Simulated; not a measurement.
The system is MnBr2.

```
CELL_PARAMETERS angstrom
1.93725 1.11847 6.60320
-1.93725 1.11847 6.60320
0.00000 -2.23694 6.60320
ATOMIC_POSITIONS crystal
Br 0.25739 0.25739 0.25739
Br 0.74261 0.74261 0.74261
Mn 0.00000 0.00000 0.00000
```

The cell comes from a database or a generator and needn't be the stable form of this composition.

Base run:

- Program: an electronic-structure code
- Functional: LDA
- Potentials or basis: built-in PAW
- Cutoff: 420 eV
- Density cutoff: 1680 eV
- k mesh: 8 × 8 × 8
- Occupations: gaussian, width 0.05 eV
- Spin: collinear spin, ferromagnetic start
- Starting moments: [0.0, 0.0, 4.0] μB

Its results: band gap on the k mesh 1.17 eV, indirect (least direct gap 1.26 eV); pressure -3.6 GPa; net moment 5.00 μB per cell; site moments Br +0.12; Mn +4.39 μB; largest force 0.396 eV/Å.

Problem. The run is repeated on the same cell with these changes: functional from LDA to r2SCAN; cutoff from 420 eV to 500 eV; density cutoff from 1680 eV to 2000 eV; occupations from gaussian, width 0.05 eV to fermi-dirac, width 0.05 eV. What comes out?

Solution. Band gap on the k mesh 2.60 eV, indirect (least direct gap 2.71 eV); pressure -0.1 GPa; net moment 5.00 μB per cell; site moments Br +0.09; Mn +4.52 μB; largest force 0.017 eV/Å.

Caveats: the PAW data sets come from PBE, with cores solved anew for the run's functional, which leaves a small shift of forces and pressure; the magnetic or orbital state may not be the lowest (some runs).

Not every run made on this cell is shown here.

Wall time of the runs with 3 atoms in the input: LDA single point, 14 s on one thread of Intel Xeon at 2.3 GHz; r2SCAN band structure, 53 s on 2 threads of Arm Neoverse V1. Launch command of the longer: `dft run input.yaml --threads 2 --pin off --max-ram 5632MiB --backend cpu --events-out ev --progress --plain --runs-dir out`. This isn't a like-for-like benchmark. The hosts were shared, so the times are rough. The program was a development build.
